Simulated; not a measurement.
Runs of the program on TiSi. The structure is orthorhombic, space group Amm2 (No. 38). Conventional cell: a = 3.799 Å, b = 3.613 Å, c = 4.279 Å, α = 90.00°, β = 90.00°, γ = 90.00°. Ti (site symmetry mm2) has 8 Si at 2.62 to 2.90 Å and 4 Ti at 2.80 Å as nearest neighbours. Around Si (site symmetry mm2) lie 8 Ti at 2.62 to 2.90 Å and 4 Si at 2.80 Å. The cell comes from a database or a generator and needn't be the stable form of this composition.

```csv
task,level,cell,k mesh,atoms under strain,gap on the mesh (eV),pressure (GPa),relaxed volume (Å³/atom)
phonons,LDA,as given,5 × 7 × 7,-,none,-,-
relaxation of cell and atoms,BLYP+D3(BJ),relaxed,7 × 10 × 10,-,none,0.0,13.58
relaxation of cell and atoms,BLYP+D4,relaxed,7 × 10 × 10,-,none,0.0,(a)
elastic constants,LDA,as given,5 × 7 × 7,relaxed,none,-8.2,-
```

Alike in all rows: potentials or basis built-in PAW; no spin polarisation; cutoff (eV) 420; smearing fermi-dirac 0.05 eV.

Estimate the missing entries.

(a) 14.49.

Caveats: the PAW data sets come from PBE, with cores solved anew for the run's functional, which leaves a small shift of forces and pressure; the plane-wave basis is chosen anew once the cell has moved, so the energies of steps on either side of that aren't comparable (some runs); pairwise dispersion overbinds metals, which lowers pressure and volume (some runs); the cell is more than 3 GPa from zero pressure, which shifts response properties (some runs); elastic constants of metals need much finer meshes, so these are rough (some runs).

A gap of «none» marks a metal or a gap under the smearing width.

Runs at the PBE level aren't shown here.

Wall time of the runs: LDA phonon run, 4.8 s; BLYP+D3(BJ) cell relaxation (2 atoms), 16 s; BLYP+D4 cell relaxation (2 atoms), 17 s; LDA elastic-constant run (2 atoms), 25 s. They ran on 2 threads of Arm Neoverse V2. Launch command: `dft run input.yaml --threads 2 --pin off --max-ram 5632MiB --backend cpu --events-out ev --progress --plain --runs-dir out`. Each time covers all that its run computed. The hosts were shared, and the program was a development build.
